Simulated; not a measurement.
# Cd2TeSe: how the settings move a single-point run

How sensitive is a single-point run of Cd2TeSe to its settings? A reference run comes first, then six runs with altered input.

Method: reference: DFT, PBEsol, plane waves, PAW.

## 1. The system as given

Symmetry: P3m1, No. 156, trigonal system. The conventional cell has a = 4.487 Å, b = 4.487 Å, c = 7.339 Å, α = 90.00°, β = 90.00°, γ = 120.00°. Cd (site symmetry 3m) is surrounded by 1 Se at 2.66 Å and 3 Te at 2.80 Å. Cd (site symmetry 3m) is surrounded by 3 Se at 2.71 Å and 1 Te at 2.84 Å. Te (site symmetry 3m) is surrounded by 4 Cd at 2.80 to 2.84 Å. Se (site symmetry 3m) is surrounded by 4 Cd at 2.66 to 2.71 Å.

Structure file:

```
CELL_PARAMETERS angstrom
4.48741 0.00000 0.00000
-2.24371 3.88621 0.00000
0.00000 0.00000 7.33920
ATOMIC_POSITIONS crystal
Cd 0.66667 0.33333 0.48355
Cd 0.00000 0.00000 0.01510
Te 0.00000 0.00000 0.62780
Se 0.66667 0.33333 0.12155
```

## 2. The reference run

File input.yaml:

```yaml
crystal:
  lattice:
    - [4.48741375, 0.0, 0.0]
    - [-2.243706875, 3.8862143047, 0.0]
    - [0.0, 0.0, 7.3391998987]
  atoms:
    - { symbol: Cd, position: [0.6666666667, 0.3333333333, 0.4835517933] }
    - { symbol: Cd, position: [0.0, 0.0, 0.015103745] }
    - { symbol: Te, position: [0.0, 0.0, 0.6277962962] }
    - { symbol: Se, position: [0.6666666667, 0.3333333333, 0.1215491656] }
kpoints:
  mp_grid: { grid: [6, 6, 2] }
hamiltonian:
  xc: pbesol
scf:
  occupations: { method: fixed }
  n_extra_bands: 5
output:
  forces: true
  stress: true
  eigenvalues: true
```

Run with:

```bash
$ dft run input.yaml --threads 4 --pin off --max-ram 4608MiB --backend cpu --events-out ev --progress --plain --runs-dir out
```

The main lines of its log:

```text
[...]
Basis set: ecut = 420 eV, 2539 PW (Γ), exchange–correlation on 60×60×100 points (8 copies of the dense FFT grid, shifted against one another)
[...]
k-points: 14 of 72 (time reversal used)
[...]
SCF iter   1: F=—  HF=-28695.659099 eV  |F-HF|=—  |Δ(HF+E_count)|=         —  Δρ=4.00e-3  dr2=2.58e-2  ethr=1.77e-3  ⟨swp⟩=4.9  Hψ=1790  notcnv=0  defer=41
preconditioner: auto → Resta (q_TF=auto, 2.479 Å⁻¹)  ε∞=4.5  [insulator: Δε(μ)=0.086 eV  Ē_g=10.482 eV  n_scr=34 (ndim 8)  ℏωp=19.7 eV  f_vac=0.200  ε∞_Penn≈4.5]
SCF iter   2: F=—  HF=-28695.652321 eV  |F-HF|=—  |Δ(HF+E_count)|=   6.78e-3  Δρ=1.56e-3  dr2=5.05e-3  ethr=3.58e-5  ⟨swp⟩=2.0  Hψ=961  notcnv=0  defer=42
[...]
SCF iter   7: F=—  HF=-28695.651717 eV  |F-HF|=—  |Δ(HF+E_count)|=   2.13e-6  Δρ=1.06e-5  dr2=1.83e-7  ethr=2.01e-9  ⟨swp⟩=2.0  Hψ=1036  notcnv=0  defer=39
SCF iter   8: F=-28695.651717 eV  HF=-28695.651717 eV  |F-HF|=4.93e-8  |Δ(HF+E_count)|=   3.83e-7  Δρ=3.07e-6  dr2=2.01e-8  ethr=1.39e-10  ⟨swp⟩=11.6  Hψ=2691  notcnv=0
[...]
SCF converged after 8 iterations
Free energy (F): -28695.651717 eV
[...]
E sigma→0 (E₀):  -28695.651717 eV
Fermi energy:    7.130585 eV
[...]
  P = ⅓ Tr σ = -1.2655 GPa (-12.655 kbar)
[...]
```

Run time: 3.7 s. Hardware: 4 threads of Arm Neoverse N1, shared host; peak memory 0.44 GiB.

## 3. Variant: xc_grid 3

input.yaml: that of step 2 with these lines changed.

```diff
@@ -21 +21,3 @@
   eigenvalues: true
+basis:
+  xc_grid: 3
```

Run with:

```bash
$ dft run input.yaml --threads 4 --pin off --max-ram 4608MiB --backend cpu --events-out ev --progress --plain --runs-dir out
```

Output (excerpt; [...] marks lines left out):

```text
Warning: RAYON_NUM_THREADS=4 ignored (pool sized by the plan → 4); use --threads N
scf.n_extra_bands = 5 over 36 filled bands (N_el = 72.0): the run solves 41 bands
[...]
Pseudopotentials: kind: paw
Pseudopotential: Cd, paw, valence charge 20, recommended cutoff 420 eV (normal), Cd.paw
Pseudopotential: Te, paw, valence charge 16, recommended cutoff 420 eV (normal), Te.paw
Pseudopotential: Se, paw, valence charge 16, recommended cutoff 420 eV (normal), Se.paw
Functional definition: PBEsol
[...]
Crystal: 4 atoms, lattice volume = 127.989 Å³
Basis set: ecut = 420 eV, 2539 PW (Γ), exchange–correlation on 90×90×150 points (27 copies of the dense FFT grid, shifted against one another)
Bands: 41, of which v1, the nominal top of the filled ones, is band 36 counted from 1 (35 counted from 0)
Symmetry: 6 space group operations
Space group: P3m1 (ITA 156), of the structure as read, at distance tolerance 5.0e-5 Å
k-points: 14 of 72 (time reversal used)
[...]
SCF iter   1: F=—  HF=-28695.659109 eV  |F-HF|=—  |Δ(HF+E_count)|=         —  Δρ=4.00e-3  dr2=2.58e-2  ethr=1.77e-3  ⟨swp⟩=4.9  Hψ=1790  notcnv=0  defer=41
[...]
SCF iter   8: F=-28695.651717 eV  HF=-28695.651717 eV  |F-HF|=4.92e-8  |Δ(HF+E_count)|=   3.84e-7  Δρ=3.07e-6  dr2=2.00e-8  ethr=1.39e-10  ⟨swp⟩=11.6  Hψ=2685  notcnv=0
[...]
SCF converged after 8 iterations
Free energy (F): -28695.651717 eV
[...]
E sigma→0 (E₀):  -28695.651717 eV
Fermi energy:    7.130585 eV
[...]
--- Forces (eV/Å), atoms counted from 1 ---
  atom   1  Cd     0.00000000     0.00000000     0.01510270
  atom   2  Cd    -0.00000000     0.00000000    -0.02534141
  atom   3  Te     0.00000000     0.00000000    -0.00698960
  atom   4  Se     0.00000000     0.00000000     0.01720266
[...]
--- Stress (GPa, compression-positive) ---
       -1.237985       0.000000       0.000000
        0.000000      -1.237985       0.000000
       -0.000000       0.000000      -1.320381
  P = ⅓ Tr σ = -1.2655 GPa (-12.655 kbar)
--- Band table (eV; the first three rows and the last of 14) ---
[...]
```

Run time: 3.8 s. Hardware: 4 threads of Arm Neoverse N1, shared host; peak memory 0.47 GiB.

Changing the numerical grids leaves the energy as it was (0.0 meV/atom).

## 4. Changed: mp_grid.grid [4, 4, 4]

input.yaml: that of step 2 with these lines changed.

```diff
@@ -11,3 +11,3 @@
 kpoints:
-  mp_grid: { grid: [6, 6, 2] }
+  mp_grid: { grid: [4, 4, 4] }
 hamiltonian:
```

Run with:

```bash
$ dft run input.yaml --threads 4 --pin off --max-ram 4608MiB --backend cpu --events-out ev --progress --plain --runs-dir out
```

Output:

```text
Warning: RAYON_NUM_THREADS=4 ignored (pool sized by the plan → 4); use --threads N
scf.n_extra_bands = 5 over 36 filled bands (N_el = 72.0): the run solves 41 bands
Engine: dft, aarch64-unknown-linux-gnu
[... 5 set-up lines as earlier in the session ...]
  exchange = pbesol_x
  correlation = pbesol_c
Crystal: 4 atoms, lattice volume = 127.989 Å³
Basis set: ecut = 420 eV, 2539 PW (Γ), exchange–correlation on 60×60×100 points (8 copies of the dense FFT grid, shifted against one another)
Bands: 41, of which v1, the nominal top of the filled ones, is band 36 counted from 1 (35 counted from 0)
[... 2 set-up lines as earlier in the session ...]
k-points: 13 of 64 (time reversal used)
Non-local potential: Cd, projectors of the file, l = 0: 3, l = 1: 2, l = 2: 2, l = 3: 1
Non-local potential: Te, projectors of the file, l = 0: 2, l = 1: 2, l = 2: 2, l = 3: 2
Non-local potential: Se, projectors of the file, l = 0: 2, l = 1: 2, l = 2: 3, l = 3: 1
PAW form: soft (Blöchl's): semilocal exchange-correlation on the pseudo side does not see the compensation charge
PAW frozen core: Cd, regenerated for the run's functional, and the local potential with it (the file was generated under x = pbe(κ = 0.804, μ = 0.2195149727645171), c = pbe(β = 0.06672455060314922))
PAW frozen core: Te, regenerated for the run's functional, and the local potential with it (the file was generated under x = pbe(κ = 0.804, μ = 0.2195149727645171), c = pbe(β = 0.06672455060314922))
PAW frozen core: Se, regenerated for the run's functional, and the local potential with it (the file was generated under x = pbe(κ = 0.804, μ = 0.2195149727645171), c = pbe(β = 0.06672455060314922))
PAW one-centre angular grid: Cd, 590 points (default); XC on 64 Gauss nodes
PAW one-centre angular grid: Te, 590 points (default); XC on 64 Gauss nodes
PAW one-centre angular grid: Se, 590 points (default); XC on 64 Gauss nodes
Initial density: superposition of atomic densities (neutral atoms: chi_scale 0, normalization atom), corrected by the library's trained network
Initial wavefunctions: pseudopotential atomic-orbital guess
Functional: x = pbesol(κ = 0.804, μ = 0.12345679012345678), c = pbesol(β = 0.046)
SCF iter   1: F=—  HF=-28695.606799 eV  |F-HF|=—  |Δ(HF+E_count)|=         —  Δρ=3.72e-3  dr2=2.02e-2  ethr=1.77e-3  ⟨swp⟩=5.0  Hψ=1656  notcnv=0  defer=38
preconditioner: auto → Resta (q_TF=auto, 2.479 Å⁻¹)  ε∞=4.5  [insulator: Δε(μ)=0.086 eV  Ē_g=10.490 eV  n_scr=34 (ndim 8)  ℏωp=19.7 eV  f_vac=0.200  ε∞_Penn≈4.5]
SCF iter   2: F=—  HF=-28695.601373 eV  |F-HF|=—  |Δ(HF+E_count)|=   5.43e-3  Δρ=1.39e-3  dr2=3.65e-3  ethr=2.81e-5  ⟨swp⟩=2.0  Hψ=897  notcnv=0  defer=39
SCF iter   3: F=—  HF=-28695.600764 eV  |F-HF|=—  |Δ(HF+E_count)|=   6.09e-4  Δρ=4.34e-4  dr2=3.92e-4  ethr=5.06e-6  ⟨swp⟩=2.2  Hψ=779  notcnv=0  defer=39
SCF iter   4: F=—  HF=-28695.600874 eV  |F-HF|=—  |Δ(HF+E_count)|=   1.11e-4  Δρ=1.47e-4  dr2=4.79e-5  ethr=5.45e-7  ⟨swp⟩=2.0  Hψ=780  notcnv=0  defer=39
SCF iter   5: F=—  HF=-28695.600935 eV  |F-HF|=—  |Δ(HF+E_count)|=   6.01e-5  Δρ=6.03e-5  dr2=8.00e-6  ethr=6.65e-8  ⟨swp⟩=2.0  Hψ=884  notcnv=0  defer=32
SCF iter   6: F=—  HF=-28695.600946 eV  |F-HF|=—  |Δ(HF+E_count)|=   1.19e-5  Δρ=2.52e-5  dr2=1.05e-6  ethr=1.11e-8  ⟨swp⟩=2.0  Hψ=884  notcnv=0  defer=36
SCF iter   7: F=—  HF=-28695.600948 eV  |F-HF|=—  |Δ(HF+E_count)|=   1.51e-6  Δρ=8.86e-6  dr2=1.28e-7  ethr=1.46e-9  ⟨swp⟩=2.0  Hψ=890  notcnv=0  defer=37
SCF iter   8: F=-28695.600948 eV  HF=-28695.600948 eV  |F-HF|=3.65e-8  |Δ(HF+E_count)|=   2.83e-7  Δρ=2.66e-6  dr2=1.42e-8  ethr=1.39e-10  ⟨swp⟩=11.8  Hψ=2556  notcnv=0
SCF 1 converged in 8 iterations: F = -28695.600948 eV  dr2 = 1.42e-8
SCF converged after 8 iterations
Free energy (F): -28695.600948 eV
Harris-Foulkes:  -28695.600948 eV  (|F-HF|=3.65e-8)
Internal energy: -28695.600948 eV  (E = F + TS)
E sigma→0 (E₀):  -28695.600948 eV
Fermi energy:    7.144996 eV
--- Per-component energies (eV) ---
  E_band       = -1713.105995
  E_kinetic    = 1308.124914
  E_local      = -12013.307157  (includes V_loc(G=0)·N_el)
  E_nonlocal   = -826.868033
  E_hartree    = 5852.484596
  E_xc         = -576.319962
  E_vxc        = -642.650519  (∫ρ·V_xc dr)
  E_paw        = -14481.256353  (= ΣΔE_a)
  E_vpaw       = -1243.374950  (= ΣTr[D̂ρ^β])
  E_aug_tail   = -0.000777  (compensation charges beyond the density's cutoff)
  E_ewald      = -7960.525363
  E_core_change = 2.067185  (= ΣΔE_core)
  E_smearing   = -0.000000  (= −TS)
  E_closure    = 0.000000  (closes the sum)
  Σ components = -28695.600948   (vs F -28695.600948, Δ=0.00e0)
--- Forces (eV/Å), atoms counted from 1 ---
  atom   1  Cd     0.00000000     0.00000000     0.00564073
  atom   2  Cd    -0.00000000     0.00000000    -0.03187083
  atom   3  Te     0.00000000     0.00000000    -0.00560884
  atom   4  Se     0.00000000    -0.00000000     0.03182500
  max |Σ_I F_I| component: 1.39e-5 eV/Å
--- Stress (GPa, compression-positive) ---
       -1.014086       0.000000       0.000000
        0.000000      -1.014086       0.000000
        0.000000      -0.000000      -1.358656
  P = ⅓ Tr σ = -1.1289 GPa (-11.289 kbar)
--- Band table (eV; the first three rows and the last of 13) ---
  k-point 0: bands = ["-94.8561", "-94.7322", "-55.9648", "-55.9473", "-55.9473", "-55.8312", "-55.8312", "-55.8185", "-39.9956", "-39.9956", "-39.9890", "-39.9882", "-39.9882", "-28.7223", "-28.7114", "-28.7114", "-28.6887", "-28.6887", "-5.5110", "-3.7716", "-1.1103", "-1.1103", "-1.0785", "-0.9654", "-0.9654", "-0.8530", "-0.8530", "-0.7330", "-0.7330", "-0.5029", "2.6401", "6.0029", "6.0029", "6.8139", "7.1450", "7.1450", "7.2414", "8.9942", "12.0472", "12.0472", "12.3200"]
  k-point 1: bands = ["-94.8561", "-94.7322", "-55.9648", "-55.9473", "-55.9473", "-55.8312", "-55.8312", "-55.8185", "-39.9956", "-39.9956", "-39.9890", "-39.9882", "-39.9882", "-28.7223", "-28.7114", "-28.7114", "-28.6887", "-28.6887", "-5.5018", "-3.7775", "-1.1089", "-1.1089", "-1.0431", "-0.9712", "-0.9712", "-0.8481", "-0.8481", "-0.7339", "-0.7339", "-0.6556", "3.1121", "5.6008", "6.0574", "6.0574", "7.0695", "7.0695", "8.1677", "9.2341", "11.8932", "12.1454", "12.1454"]
  k-point 2: bands = ["-94.8561", "-94.7322", "-55.9648", "-55.9473", "-55.9473", "-55.8312", "-55.8312", "-55.8185", "-39.9956", "-39.9956", "-39.9890", "-39.9882", "-39.9882", "-28.7223", "-28.7114", "-28.7114", "-28.6886", "-28.6886", "-5.4924", "-3.7836", "-1.1075", "-1.1075", "-0.9770", "-0.9770", "-0.9505", "-0.8518", "-0.8433", "-0.8433", "-0.7350", "-0.7350", "4.1886", "4.2691", "6.1208", "6.1208", "6.9853", "6.9853", "8.5484", "9.5187", "11.8420", "12.4098", "12.4098"]
  k-point 12: bands = ["-94.8561", "-94.7322", "-55.9648", "-55.9474", "-55.9474", "-55.8313", "-55.8313", "-55.8185", "-39.9956", "-39.9956", "-39.9889", "-39.9882", "-39.9882", "-28.7220", "-28.7117", "-28.7114", "-28.6885", "-28.6881", "-5.2984", "-3.4874", "-1.0198", "-1.0038", "-0.9557", "-0.9036", "-0.8576", "-0.8554", "-0.7762", "-0.7435", "-0.5395", "-0.3564", "2.8726", "3.0968", "4.6973", "5.1552", "5.6085", "5.9113", "9.9967", "10.2023", "11.6468", "12.0442", "12.6722"]
```

Run time: 3.6 s. Hardware: 4 threads of Arm Neoverse N1, shared host; peak memory 0.44 GiB.

Changing the k-point mesh moves the energy by +12.7 meV/atom. Sampling errors of the energy have no fixed sign.

(Continued in part 2 of 2.)
